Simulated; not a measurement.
# Si: the effect of functional

The system is Si.

```xyz
1
Lattice="2.6205 0.0000 0.0000 -1.3103 2.2695 0.0000 0.0000 0.0000 2.4664" Properties=species:S:1:pos:R:3 pbc="T T T"
Si    0.0000    0.0000    0.0000
```

This isn't the form of Si at room conditions, which is diamond.

Alike in all runs:

| Item | Value |
| --- | --- |
| Program | unnamed code |
| Task | band structure |
| Potentials or basis | all-electron LAPW, scalar-relativistic |
| Basis error allowed | 0.001 eV/atom |
| k mesh | 12 × 12 × 11 |
| Occupations | fermi-dirac, width 0.05 eV |
| Spin | no spin polarisation |

```csv
functional,cutoff,pressure (GPa)
PBEsol,189 eV (chosen from the basis error),?
LDA,190 eV (chosen from the basis error),-1.0
r2SCAN,189 eV (chosen from the basis error),1.9
```

Question: What does the run with functional PBEsol give?

Answer: Pressure 0.6 GPa.

Time and hardware: 3 timed runs behind this took 4.6 to 10 s of wall time each, on one thread of AMD EPYC 7571 or AMD EPYC 7R43 (Zen 3). The hosts were shared, so the times are rough. The program was a development build.
